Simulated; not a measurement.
Space group Fd-3m:1 (No. 227). a = 7.578 Å, b = 7.578 Å, c = 7.578 Å, α = 90.00°, β = 90.00°, γ = 90.00°
```tsv
atom	site	symmetry	x	y	z
Ca	8b	-43m	0.2500	0.7500	0.2500
Ir	16c	.-3m	0.1250	0.1250	0.1250
```

Equation of state of this CaIr2 structure (not necessarily the ground state), with shape and atoms relaxed at each volume where symmetry leaves them free. It has no gap at any of these volumes. Method: DFT PBE, scalar-relativistic, plane waves, PAW.

Plane waves to 420 eV, a k mesh through Γ of 8×8×8 on the computed 6-atom cell and Gaussian smearing (0.10 eV); no spin polarisation.

```
V (Å³/atom) E − E(largest V) (meV/atom) P (GPa)
     15.958                        93.75    28.79
     16.502                        12.11    19.63
     17.046                       -40.98    11.93
     17.590                       -70.04     5.45
     18.134                       -78.90    -0.01
     18.678                       -70.73    -4.60
     19.222                       -48.28    -8.45
     19.948                         0.00   -12.64
```

Fit a third-order Birch–Murnaghan equation to E(V).

V0 = 18.13 Å³/atom, B0 = 167 GPa, B0' = 4.7.

Spin-orbit coupling is left out, which matters for the bands of heavy elements.

Cost: 8 runs of about 0.95 core-minutes in all, on Intel Xeon 6975P-C (Granite Rapids) (shared hosts).